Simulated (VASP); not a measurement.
Crystal: AgAu.

```xyz
2
Lattice="2.9352 0.0000 0.0000 -1.4676 2.5419 0.0000 0.0000 0.0000 4.6969" Properties=species:S:1:pos:R:3 pbc="T T T"
Au    1.4676    0.8473    0.0000
Ag    0.0000    0.0000    2.3485
```

The cell comes from a database or a generator and needn't be the stable form of this composition.

```yaml
Program: VASP 6.6.1
Task: relaxation of cell and atoms
Functional: PBEsol
Potentials_or_basis: VASP PAW PBE potentials, release 64 (Au, Ag)
Cutoff: 600 eV
k_mesh: 8 × 8 × 6
Occupations: fermi-dirac, width 0.05 eV
Spin: no spin polarisation
```

At the start: pressure -4.9 GPa; volume 17.52 Å³/atom.

Question: How do energy, volume and symmetry change on relaxing?

Answer: Over 11 steps the energy falls by 11.6 meV/atom and the volume is 16.83 Å³/atom (-3.9 %); space group P-6m2 (No. 187, to 0.05 Å).

Step by step:
```
step  energy change (eV)  largest force (eV/Å)  pressure (GPa)  volume (Å³)
   1              0.0000                0.0000           -4.94        35.04
   2              0.0013                0.0000            6.25        32.37
   3             -0.0225                0.0000            0.01        33.67
   4             -0.0225                0.0000            0.10        33.65
   5             -0.0231                0.0000            0.09        33.64
   6             -0.0230                0.0000            0.09        33.63
   7             -0.0231                0.0000            0.11        33.64
   8             -0.0231                0.0000            0.10        33.64
   9             -0.0231                0.0000            0.10        33.64
  10             -0.0231                0.0000           -0.09        33.68
  11             -0.0231                0.0000           -0.03        33.66
```

Final structure:
```
CELL_PARAMETERS angstrom
2.88614 0.00000 0.00000
-1.44307 2.49947 0.00000
0.00000 0.00000 4.66632
ATOMIC_POSITIONS crystal
Au 0.66667 0.33333 0.00000
Ag 0.00000 0.00000 0.50000
```

Caveat: the PAW data sets were made with another functional, which shifts forces and pressure a little.

Timing: the PBEsol cell relaxation behind this (2 atoms in its input) took 2.5 min on one MPI rank of AMD EPYC 7R43 (Zen 3). The command was `mpirun -np 1 vasp_std > vasp.out`. The host was shared, so the time is rough.
